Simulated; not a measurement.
## How much do the gradients of CaO with Br replacing O depend on the method?

Cell: a supercell of CaO (rock salt type, Fm-3m) built from an entry of the Crystallography Open Database (COD), with the ions relaxed around the defect (PBE).

```xyz
54
Lattice="0.0000 7.2195 7.2195 7.2195 0.0000 7.2195 7.2195 7.2195 0.0000" Properties=species:S:1:pos:R:3 pbc="T T T"
Ca    0.0026    0.0026    0.0026
Ca    2.4076    2.4076   -0.2384
Ca    4.8126    4.8126    0.0028
Ca    2.4076   -0.2384    2.4076
Ca    5.0545    2.4074    2.4074
Ca    7.2150    4.8207    2.4078
Ca    4.8126    0.0028    4.8126
Ca    7.2150    2.4078    4.8207
Ca    9.6273    4.8203    4.8203
Ca   -0.2384    2.4076    2.4076
Ca    2.4074    5.0545    2.4074
Ca    4.8207    7.2150    2.4078
Ca    2.4074    2.4074    5.0545
Ca    4.8125    4.8125    4.8125
Ca    7.2222    7.2222    4.8128
Ca    4.8207    2.4078    7.2150
Ca    7.2222    4.8128    7.2222
Ca    9.6273    7.2146    7.2146
Ca    0.0028    4.8126    4.8126
Ca    2.4078    7.2150    4.8207
Ca    4.8203    9.6273    4.8203
Ca    2.4078    4.8207    7.2150
Ca    4.8128    7.2222    7.2222
Ca    7.2146    9.6273    7.2146
Ca    4.8203    4.8203    9.6273
Ca    7.2146    7.2146    9.6273
Ca    9.6272    9.6272    9.6272
Br    2.4079    2.4079    2.4079
O     4.8207    4.8207    2.4076
O     7.2153    7.2153    2.4077
O     4.8207    2.4076    4.8207
O     7.2251    4.8099    4.8099
O     9.6271    7.2148    4.8202
O     7.2153    2.4077    7.2153
O     9.6271    4.8202    7.2148
O    12.0293    7.2250    7.2250
O     2.4076    4.8207    4.8207
O     4.8099    7.2251    4.8099
O     7.2148    9.6271    4.8202
O     4.8099    4.8099    7.2251
O     7.2251    7.2251    7.2251
O     9.6274    9.6274    7.2673
O     7.2148    4.8202    9.6271
O     9.6274    7.2673    9.6274
O    11.9871    9.6273    9.6273
O     2.4077    7.2153    7.2153
O     4.8202    9.6271    7.2148
O     7.2250   12.0293    7.2250
O     4.8202    7.2148    9.6271
O     7.2673    9.6274    9.6274
O     9.6273   11.9871    9.6273
O     7.2250    7.2250   12.0293
O     9.6273    9.6273   11.9871
O    12.0294   12.0294   12.0294
```

Atom numbers follow the list; atoms alike are taken as one site, whose name carries the number of the first.

First run. Level of theory: DFT, PBE, plane waves and PAW, scalar-relativistic, collinear spin, 420 eV cutoff, Γ-centred 2×2×2 k-points, Fermi–Dirac smearing 0.01 eV. Start moments as typed (μB): 1 on each Br, none on the rest.

| site | atom | V_zz (10²¹ V/m²) | η |
| --- | --- | --- | --- |
| Ca2 | 2 | -1.00 | 0.00 |
| Ca3 | 3 | 0.021 | 0.20 |
| Ca5 | 5 | -1.02 | 0.00 |
| Ca6 | 6 | 0.64 | 0.02 |
| Br | 28 | <0.005 | – |
| O29 | 29 | 0.38 | 0.20 |
| O30 | 30 | 0.38 | 0.17 |
| O32 | 32 | -0.086 | 0.02 |
| O42 | 42 | -1.34 | 0.00 |

Second run. The same atoms and settings, except that the functional is r2SCAN and the cutoff is 500 eV.

(1) Given the first result, estimate the second.

## Answers

(1) 

| site | atom | V_zz | η | change of V_zz |
| --- | --- | --- | --- | --- |
| Ca2 | 2 | -1.11 | 0.00 | -0.11 |
| Ca3 | 3 | 0.019 | 0.23 | 0.00 |
| Ca5 | 5 | -1.13 | 0.00 | -0.11 |
| Ca6 | 6 | 0.67 | 0.03 | +0.03 |
| Br | 28 | <0.005 | – | 0.00 |
| O29 | 29 | 0.39 | 0.15 | +0.01 |
| O30 | 30 | 0.39 | 0.12 | +0.01 |
| O32 | 32 | -0.080 | 0.02 | +0.01 |
| O42 | 42 | -1.44 | 0.00 | -0.10 |

The largest change of V_zz is on Ca5, from -1.02 to -1.13. Other sites with |V_zz| of 0.02 or less aren't listed.

The defect repeats with the cell of 54 atoms, so it feels its images: sites between two images don't show the values beside a lone defect, and zeros or small values of η there can come from the images' arrangement. The defect cell has no gap above 0.1 eV on its mesh, so the values can hang on the smearing and the k-mesh. The start moments die out, and the run ends without spin.
For the first run: The centre was started off its lattice site, so that it could distort.
For the second run: The program didn't check the stability of this electronic state in full, so a lower one may lie near.

Timing: of two timed runs behind this (inputs of 54 atoms), the shorter needed 3 min of wall time and the longer 3.5 min, on 4 threads of Arm Neoverse V1. Launch command: `dft run input.yaml --threads 4 --pin off --max-ram 10240MiB --backend cpu --events-out ev --progress --plain --runs-dir out`. The hosts were shared with other jobs. The program was a development build.
